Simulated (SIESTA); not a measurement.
**BaC2 under changes of volume**

One of the cells (23.530 Å³/atom); the others are scaled copies at fixed shape and fractional positions:

```
CELL_PARAMETERS angstrom
-2.20352 2.20352 3.63449
2.20352 -2.20352 3.63449
2.20352 2.20352 -3.63449
ATOMIC_POSITIONS crystal
Ba 0.00000 0.00000 0.00000
C 0.41299 0.41299 0.00000
C 0.58701 0.58701 0.00000
```

The cell comes from a database or a generator and needn't be the stable form of this composition.

| Item | Value |
| --- | --- |
| Program | SIESTA 5.4.2 |
| Functional | PBEsol |
| Potentials or basis | PseudoDojo 0.4 standard (PBEsol files) |
| Basis | DZP (energy shift 0.003 Ry; two zetas on semicore shells; d shell added on Ba) |
| Grid cutoff | 500 Ry |
| Energy shift | 0.003 Ry |
| k mesh | 9 × 9 × 9 |
| Occupations | fermi-dirac, width 0.05 eV |
| Spin | no spin polarisation |

| volume (Å³/atom) | energy over the lowest point (meV/atom) | pressure (GPa) | gap on the mesh (eV) | largest force (eV/Å) |
| --- | --- | --- | --- | --- |
| 22.118 | ? | ? | ? | ? |
| 22.589 | 17.36 | 4.3 | 1.48 | 4.262 |
| 23.059 | 7.15 | 2.7 | 1.53 | 3.519 |
| 23.530 | 1.50 | 1.2 | 1.59 | 2.821 |
| 24.000 | 0.00 | -0.2 | 1.63 | 2.163 |
| 24.471 | 2.28 | -1.4 | 1.68 | 1.545 |
| 24.942 | 8.00 | -2.5 | 1.72 | 0.962 |

Task: What does the run at 22.118 Å³/atom give?

Result: Energy over the lowest point 32.58 meV/atom; pressure 6.1 GPa; gap on the mesh 1.42 eV; largest force 5.051 eV/Å.

Worked out: A Birch-Murnaghan fit of order 3 (a polynomial in V^(-2/3)) to the other rows has its minimum at 23.94 Å³/atom with B0 = V·E''(V) = 66 GPa and B' = 3.8 at fixed shape and positions, which overstates the stiffness. It gives 32.62 meV/atom at 22.118 Å³/atom, against the run's 32.58, and -dE/dV = 6.1 GPa, against 6.1. A straight line through the other rows of the gap, of slope 2.44 eV per unit of ln V, extrapolates to 1.43 eV, against the run's 1.42.

Energies are extrapolated to zero smearing.

Caveats: this set's barium file shifts pressures by up to 1 GPa against other sets; spin-orbit coupling is left out, which moves the levels of the heavy elements; an odd mesh through Γ misses points on the zone boundary, where band edges often lie; the basis of atomic orbitals isn't converged, which shifts pressures, moduli and gaps; forces of over 1 eV/Å show positions far from the minimum, so gaps and moduli don't describe the material at rest (some runs).

Timing: 7 timed runs behind this (PBEsol single point; inputs of 3 atoms) took 33 to 38 s of wall time each (median 35 s), on one thread of Intel Xeon Platinum 8488C (Sapphire Rapids). Launch command of the longest: `siesta BaC2.fdf > BaC2.out 2>&1`. The hosts were shared with other jobs, which can slow a run.
